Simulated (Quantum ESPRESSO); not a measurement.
# TiSi (Amm2) in Quantum ESPRESSO: equation of state

Aim: energy against volume of TiSi in PBE, for its equilibrium volume and stiffness.

All numbers are computed with Quantum ESPRESSO 7.5; they aren't measurements. Logs are shortened: lines on timing, memory, paths and dates and some standing lists are left out, and cuts for length are marked.

## (1) The structure

Symmetry: Amm2, No. 38, orthorhombic system. The conventional cell has a = 3.799 Å, b = 3.613 Å, c = 4.279 Å, α = 90.00°, β = 90.00°, γ = 90.00°. Ti (site symmetry mm2) has 8 Si at 2.62 to 2.90 Å and 4 Ti at 2.80 Å as nearest neighbours. Si (site symmetry mm2) is surrounded by 8 Ti at 2.62 to 2.90 Å and 4 Si at 2.80 Å.

The cell comes from a database or a generator and needn't be the stable form of this composition.

## (2) Single point, PBE, 13.80 Å³/atom

Input file pw.in:

```
&CONTROL
  calculation = 'scf'
  prefix = 'pwscf'
  outdir = './tmp'
  pseudo_dir = './pseudo'
  tprnfor = .true.
  tstress = .true.
  disk_io = 'nowf'
/
&SYSTEM
  ibrav = 0
  nat = 2
  ntyp = 2
  ecutwfc = 55
  ecutrho = 440
  nbnd = 14
  occupations = 'smearing'
  smearing = 'fd'
  degauss = 0.00367493
/
&ELECTRONS
  conv_thr = 4d-10
  electron_maxstep = 120
  mixing_beta = 0.5
/
ATOMIC_SPECIES
Ti    47.8670 ti_pbe_v1.4.uspp.F.UPF
Si    28.0850 Si.pbe-n-rrkjus_psl.1.0.0.UPF
CELL_PARAMETERS angstrom
   3.7213976681    0.0000000000    0.0000000000
   0.0000000000    1.7698152839    2.0958058675
   0.0000000000   -1.7698152839    2.0958058675
ATOMIC_POSITIONS crystal
Ti     0.0000000000    0.0448360000    0.0448360000
Si     0.5000000000    0.5566640000    0.5566640000
K_POINTS automatic
7 10 10 0 0 0
```

Potentials or basis: SSSP 1.3 efficiency PBE.

Run with:

```
$ OMP_NUM_THREADS=1 pw.x -in pw.in > pw.out
```

pw.out:

```text
This program is part of the open-source Quantum ESPRESSO suite
     for quantum simulation of materials; please cite
[... 9 lines left out ...]
     --------------------
     sticks:   dense  smooth     PW     G-vecs:    dense   smooth      PW
     Sum        1281     645    199                29019    10305    1821

     Using Slab Decomposition

     bravais-lattice index     =            0
     lattice parameter (alat)  =       7.0324  a.u.
     unit-cell volume          =     186.2995 (a.u.)^3
     number of atoms/cell      =            2
     number of atomic types    =            2
     number of electrons       =        16.00
     number of Kohn-Sham states=           14
     kinetic-energy cutoff     =      55.0000  Ry
     charge density cutoff     =     440.0000  Ry
     scf convergence threshold =      4.0E-10
     mixing beta               =       0.5000
     number of iterations used =            8  plain     mixing
     Exchange-correlation= PBE
                           (   1   4   3   4   0   0   0)

     celldm(1)=   7.032422  celldm(2)=   0.000000  celldm(3)=   0.000000
     celldm(4)=   0.000000  celldm(5)=   0.000000  celldm(6)=   0.000000

     crystal axes: (cart. coord. in units of alat)
               a(1) = (   1.000000   0.000000   0.000000 )
               a(2) = (   0.000000   0.475578   0.563177 )
               a(3) = (   0.000000  -0.475578   0.563177 )

     reciprocal axes: (cart. coord. in units 2 pi/alat)
               b(1) = (  1.000000  0.000000 -0.000000 )
               b(2) = ( -0.000000  1.051352  0.887820 )
               b(3) = (  0.000000 -1.051352  0.887820 )

     PseudoPot. # 1 for Ti read from file:
     ti_pbe_v1.4.uspp.F.UPF
     Pseudo is Ultrasoft + core correction, Zval = 12.0
     Generated by new atomic code, or converted to UPF format
     Using radial grid of  851 points,  6 beta functions with:
                l(1) =   0
                l(2) =   0
                l(3) =   1
                l(4) =   1
                l(5) =   2
                l(6) =   2
     Q(r) pseudized with  6 coefficients,  rinner =    1.000   1.000   1.000
                                                       1.000   1.000

     PseudoPot. # 2 for Si read from file:
     Si.pbe-n-rrkjus_psl.1.0.0.UPF
     Pseudo is Ultrasoft + core correction, Zval =  4.0
     Generated using "atomic" code by A. Dal Corso  v.5.1
     Using radial grid of 1141 points,  6 beta functions with:
                l(1) =   0
                l(2) =   0
                l(3) =   1
                l(4) =   1
                l(5) =   2
                l(6) =   2
     Q(r) pseudized with 0 coefficients

     atomic species   valence    mass     pseudopotential
     Ti               12.00    47.86700     Ti( 1.00)
     Si                4.00    28.08500     Si( 1.00)

      4 Sym. Ops. (no inversion) found

   Cartesian axes

     site n.     atom                  positions (alat units)
         1        Ti     tau(   1) = (   0.0000000  -0.0000000   0.0505012  )
         2        Si     tau(   2) = (   0.5000000  -0.0000000   0.6270008  )

     number of k points=   124  Fermi-Dirac smearing, width (Ry)=  0.0037

     Number of k-points >= 100: set verbosity='high' to print them.

     Dense  grid:    29019 G-vectors     FFT dimensions: (  48,  36,  36)

     Smooth grid:    10305 G-vectors     FFT dimensions: (  36,  25,  25)

     Check: negative core charge=   -0.000003

     Initial potential from superposition of free atoms

     starting charge      14.9994, renormalised to      16.0000

     negative rho (up, down):  1.488E-03 0.000E+00
     Starting wfcs are   14 randomized atomic wfcs

     Self-consistent Calculation

     iteration #  1     ecut=    55.00 Ry     beta= 0.50
     Davidson diagonalization with overlap
     ethr =  1.00E-02,  avg # of iterations =  4.0

     negative rho (up, down):  1.513E-03 0.000E+00

     total energy              =    -130.63764187 Ry
     estimated scf accuracy    <       0.32093957 Ry

     iteration #  2     ecut=    55.00 Ry     beta= 0.50
     Davidson diagonalization with overlap
     ethr =  2.01E-03,  avg # of iterations =  2.3

     negative rho (up, down):  1.176E-03 0.000E+00

     total energy              =    -130.68895792 Ry
     estimated scf accuracy    <       0.27227050 Ry

     iteration #  3     ecut=    55.00 Ry     beta= 0.50
     Davidson diagonalization with overlap
     ethr =  1.70E-03,  avg # of iterations =  1.5

     negative rho (up, down):  1.015E-03 0.000E+00

     total energy              =    -130.74364058 Ry
     estimated scf accuracy    <       0.00994959 Ry

     iteration #  4     ecut=    55.00 Ry     beta= 0.50
     Davidson diagonalization with overlap
     ethr =  6.22E-05,  avg # of iterations =  3.3

     negative rho (up, down):  8.991E-04 0.000E+00

     total energy              =    -130.74558009 Ry
     estimated scf accuracy    <       0.00019741 Ry

     iteration #  5     ecut=    55.00 Ry     beta= 0.50
     Davidson diagonalization with overlap
     ethr =  1.23E-06,  avg # of iterations =  4.0

     negative rho (up, down):  8.625E-04 0.000E+00

     total energy              =    -130.74561031 Ry
     estimated scf accuracy    <       0.00001292 Ry

     iteration #  6     ecut=    55.00 Ry     beta= 0.50
     Davidson diagonalization with overlap
     ethr =  8.08E-08,  avg # of iterations =  2.0

     negative rho (up, down):  8.588E-04 0.000E+00

     total energy              =    -130.74561102 Ry
     estimated scf accuracy    <       0.00000096 Ry

     iteration #  7     ecut=    55.00 Ry     beta= 0.50
     Davidson diagonalization with overlap
     ethr =  6.02E-09,  avg # of iterations =  2.2

     negative rho (up, down):  8.590E-04 0.000E+00

     total energy              =    -130.74561123 Ry
     estimated scf accuracy    <       0.00000016 Ry

     iteration #  8     ecut=    55.00 Ry     beta= 0.50
     Davidson diagonalization with overlap
     ethr =  9.91E-10,  avg # of iterations =  2.0

     negative rho (up, down):  8.590E-04 0.000E+00

     total energy              =    -130.74561127 Ry
     estimated scf accuracy    <       0.00000003 Ry

     iteration #  9     ecut=    55.00 Ry     beta= 0.50
     Davidson diagonalization with overlap
     ethr =  1.72E-10,  avg # of iterations =  1.5

     negative rho (up, down):  8.591E-04 0.000E+00

     total energy              =    -130.74561128 Ry
     estimated scf accuracy    <          4.0E-10 Ry

     iteration # 10     ecut=    55.00 Ry     beta= 0.50
     Davidson diagonalization with overlap
     ethr =  2.51E-12,  avg # of iterations =  3.1

     negative rho (up, down):  8.591E-04 0.000E+00

     End of self-consistent calculation

     Number of k-points >= 100: set verbosity='high' to print the bands.

     the Fermi energy is    14.2122 ev

!    total energy              =    -130.74561128 Ry
     estimated scf accuracy    <          2.2E-11 Ry
     smearing contrib. (-TS)   =      -0.00062709 Ry
     internal energy E=F+TS    =    -130.74498419 Ry

     The total energy is F=E-TS. E is the sum of the following terms:
     one-electron contribution =     -43.72509997 Ry
     hartree contribution      =      29.30924270 Ry
     xc contribution           =     -24.46526993 Ry
     ewald contribution        =     -91.86385699 Ry

     convergence has been achieved in  10 iterations

     negative rho (up, down):  8.591E-04 0.000E+00

     Forces acting on atoms (cartesian axes, Ry/au):

     atom    1 type  1   force =     0.00000000    0.00000000    0.00249199
     atom    2 type  2   force =     0.00000000   -0.00000000   -0.00249199

     Total force =     0.003524     Total SCF correction =     0.000001

     Computing stress (Cartesian axis) and pressure

     negative rho (up, down):  8.591E-04 0.000E+00
          total   stress  (Ry/bohr**3)                   (kbar)     P=       94.37
   0.00078227   0.00000000   0.00000000          115.08        0.00        0.00
   0.00000000   0.00069121   0.00000000            0.00      101.68        0.00
   0.00000000   0.00000000   0.00045114            0.00        0.00       66.36

=------------------------------------------------------------------------------=
   JOB DONE.
=------------------------------------------------------------------------------=
```

Wall time 53 s (1 thread of Intel Xeon Platinum 8259CL at 2.50GHz (Skylake/Cascade Lake), shared host); peak memory 0.17 GiB.

Results:

```
Free energy            : -1778.8847 eV
Pressure               : 9.4 GPa
Largest force          : 0.064 eV/Å
Band gap on the k mesh : none (metal or under the smearing width)
```

## (3) Single point, PBE, 14.10 Å³/atom

Changes to pw.in since step 2:

```diff
@@ -29,5 +29,5 @@
 CELL_PARAMETERS angstrom
-   3.7213976681    0.0000000000    0.0000000000
-   0.0000000000    1.7698152839    2.0958058675
-   0.0000000000   -1.7698152839    2.0958058675
+   3.7476055574    0.0000000000    0.0000000000
+   0.0000000000    1.7822791824    2.1105655500
+   0.0000000000   -1.7822791824    2.1105655500
 ATOMIC_POSITIONS crystal
```

Potentials or basis: SSSP 1.3 efficiency PBE.

Run with:

```
$ OMP_NUM_THREADS=1 pw.x -in pw.in > pw.out
```

It took 49 s on 1 thread of Intel Xeon Platinum 8259CL at 2.50GHz (Skylake/Cascade Lake), shared host; peak memory 0.17 GiB.

It converged, with:

```
Free energy            : -1778.9128 eV
Pressure               : 5.9 GPa
Largest force          : 0.058 eV/Å
Band gap on the k mesh : none (metal or under the smearing width)
```

## (4) Single point, PBE, 14.39 Å³/atom

Changes to pw.in since step 3:

```diff
@@ -29,5 +29,5 @@
 CELL_PARAMETERS angstrom
-   3.7476055574    0.0000000000    0.0000000000
-   0.0000000000    1.7822791824    2.1105655500
-   0.0000000000   -1.7822791824    2.1105655500
+   3.7734519297    0.0000000000    0.0000000000
+   0.0000000000    1.7945711514    2.1251216345
+   0.0000000000   -1.7945711514    2.1251216345
 ATOMIC_POSITIONS crystal
```

Potentials or basis: SSSP 1.3 efficiency PBE.

Run with:

```
$ OMP_NUM_THREADS=1 pw.x -in pw.in > pw.out
```

pw.out:

```text
This program is part of the open-source Quantum ESPRESSO suite
     for quantum simulation of materials; please cite
[... 9 lines left out ...]
     --------------------
     sticks:   dense  smooth     PW     G-vecs:    dense   smooth      PW
     Sum        1309     649    203                30283    10691    1869

     Using Slab Decomposition

     bravais-lattice index     =            0
     lattice parameter (alat)  =       7.1308  a.u.
     unit-cell volume          =     194.2271 (a.u.)^3
     number of atoms/cell      =            2
     number of atomic types    =            2
     number of electrons       =        16.00
     number of Kohn-Sham states=           14
     kinetic-energy cutoff     =      55.0000  Ry
     charge density cutoff     =     440.0000  Ry
     scf convergence threshold =      4.0E-10
     mixing beta               =       0.5000
     number of iterations used =            8  plain     mixing
     Exchange-correlation= PBE
[... 77 lines left out ...]
     negative rho (up, down):  1.557E-03 0.000E+00
[... 67 lines left out ...]
     iteration #  9     ecut=    55.00 Ry     beta= 0.50
     Davidson diagonalization with overlap
     ethr =  1.79E-10,  avg # of iterations =  1.5

     negative rho (up, down):  8.595E-04 0.000E+00

     End of self-consistent calculation

     Number of k-points >= 100: set verbosity='high' to print the bands.

     the Fermi energy is    13.5584 ev

!    total energy              =    -130.74884266 Ry
     estimated scf accuracy    <          7.9E-11 Ry
     smearing contrib. (-TS)   =      -0.00062908 Ry
     internal energy E=F+TS    =    -130.74821358 Ry

     The total energy is F=E-TS. E is the sum of the following terms:
     one-electron contribution =     -45.53362362 Ry
     hartree contribution      =      29.77869095 Ry
     xc contribution           =     -24.39667347 Ry
     ewald contribution        =     -90.59660744 Ry

     convergence has been achieved in   9 iterations

     negative rho (up, down):  8.595E-04 0.000E+00

     Forces acting on atoms (cartesian axes, Ry/au):

     atom    1 type  1   force =     0.00000000   -0.00000000    0.00200207
     atom    2 type  2   force =     0.00000000    0.00000000   -0.00200207

     Total force =     0.002831     Total SCF correction =     0.000001

     Computing stress (Cartesian axis) and pressure

     negative rho (up, down):  8.595E-04 0.000E+00
          total   stress  (Ry/bohr**3)                   (kbar)     P=       27.50
   0.00026236   0.00000000   0.00000000           38.59        0.00        0.00
   0.00000000   0.00021783   0.00000000            0.00       32.04        0.00
   0.00000000   0.00000000   0.00008061            0.00        0.00       11.86

=------------------------------------------------------------------------------=
   JOB DONE.
=------------------------------------------------------------------------------=
```

Run time: 53 s. Hardware: 1 thread of Intel Xeon Platinum 8259CL at 2.50GHz (Skylake/Cascade Lake), shared host; peak memory 0.17 GiB.

What came out:

| Item | Value |
| --- | --- |
| Free energy | -1778.9286 eV |
| Pressure | 2.7 GPa |
| Largest force | 0.051 eV/Å |
| Band gap on the k mesh | none (metal or under the smearing width) |

## (5) Single point, PBE, 14.68 Å³/atom

Changes to pw.in since step 4:

```diff
@@ -29,5 +29,5 @@
 CELL_PARAMETERS angstrom
-   3.7734519297    0.0000000000    0.0000000000
-   0.0000000000    1.7945711514    2.1251216345
-   0.0000000000   -1.7945711514    2.1251216345
+   3.7989490000    0.0000000000    0.0000000000
+   0.0000000000    1.8066970000    2.1394810000
+   0.0000000000   -1.8066970000    2.1394810000
 ATOMIC_POSITIONS crystal
```

Run with:

```
$ OMP_NUM_THREADS=1 pw.x -in pw.in > pw.out
```

Wall time 53 s (1 thread of Intel Xeon Platinum 8259CL at 2.50GHz (Skylake/Cascade Lake), shared host); peak memory 0.18 GiB.

The run converged. Its results:

| Property | Result |
| --- | --- |
| Free energy | -1778.9334 eV |
| Pressure | -0.1 GPa |
| Largest force | 0.045 eV/Å |
| Band gap on the k mesh | none (metal or under the smearing width) |

## (6) Single point, PBE, 14.98 Å³/atom

Changes to pw.in since step 5:

```diff
@@ -29,5 +29,5 @@
 CELL_PARAMETERS angstrom
-   3.7989490000    0.0000000000    0.0000000000
-   0.0000000000    1.8066970000    2.1394810000
-   0.0000000000   -1.8066970000    2.1394810000
+   3.8241083359    0.0000000000    0.0000000000
+   0.0000000000    1.8186622295    2.1536501613
+   0.0000000000   -1.8186622295    2.1536501613
 ATOMIC_POSITIONS crystal
```

Potentials or basis: SSSP 1.3 efficiency PBE.

Run with:

```
$ OMP_NUM_THREADS=1 pw.x -in pw.in > pw.out
```

Wall time 54 s (1 thread of Intel Xeon Platinum 8259CL at 2.50GHz (Skylake/Cascade Lake), shared host); peak memory 0.18 GiB.

Results (log left out):

```
Free energy            : -1778.9281 eV
Pressure               : -2.7 GPa
Largest force          : 0.038 eV/Å
Band gap on the k mesh : none (metal or under the smearing width)
```

## (7) Single point, PBE, 15.27 Å³/atom

Changes to pw.in since step 6:

```diff
@@ -29,5 +29,5 @@
 CELL_PARAMETERS angstrom
-   3.8241083359    0.0000000000    0.0000000000
-   0.0000000000    1.8186622295    2.1536501613
-   0.0000000000   -1.8186622295    2.1536501613
+   3.8489409040    0.0000000000    0.0000000000
+   0.0000000000    1.8304720554    2.1676352944
+   0.0000000000   -1.8304720554    2.1676352944
 ATOMIC_POSITIONS crystal
```

Run with:

```
$ OMP_NUM_THREADS=1 pw.x -in pw.in > pw.out
```

Wall time 51 s (1 thread of Intel Xeon Platinum 8259CL at 2.50GHz (Skylake/Cascade Lake), shared host); peak memory 0.18 GiB.

Results (log left out):

```
Free energy            : -1778.9138 eV
Pressure               : -5.1 GPa
Largest force          : 0.032 eV/Å
Band gap on the k mesh : none (metal or under the smearing width)
```

## (8) Single point, PBE, 15.57 Å³/atom

Changes to pw.in since step 7:

```diff
@@ -29,5 +29,5 @@
 CELL_PARAMETERS angstrom
-   3.8489409040    0.0000000000    0.0000000000
-   0.0000000000    1.8304720554    2.1676352944
-   0.0000000000   -1.8304720554    2.1676352944
+   3.8734571121    0.0000000000    0.0000000000
+   0.0000000000    1.8421314274    2.1814422609
+   0.0000000000   -1.8421314274    2.1814422609
 ATOMIC_POSITIONS crystal
```

Run with:

```
$ OMP_NUM_THREADS=1 pw.x -in pw.in > pw.out
```

It took 54 s on 1 thread of Intel Xeon Platinum 8259CL at 2.50GHz (Skylake/Cascade Lake), shared host; peak memory 0.18 GiB.

Results (log left out):

- Free energy: -1778.8913 eV
- Pressure: -7.2 GPa
- Largest force: 0.026 eV/Å
- Band gap on the k mesh: none (metal or under the smearing width)

## (9) Equation of state, PBE

Potentials or basis: SSSP 1.3 efficiency PBE.

This step only gathers the single runs of the series.

Results:

```
Equilibrium volume                        : 14.67 Å³/atom
Bulk modulus at fixed shape and positions : 137 GPa
Pressure derivative of the bulk modulus   : 4.1
```

Energy against volume, from the lowest point:
```
volume (Å³/atom)  energy (meV/atom)
          13.803              24.36
          14.097              10.30
          14.391               2.38
          14.684               0.00
          14.978               2.64
          15.272               9.81
          15.566              21.06
```

Caveat: the cell was scaled at fixed shape and fractional positions, which overstates the stiffness of a crystal with free parameters, most of all of layers and chains.
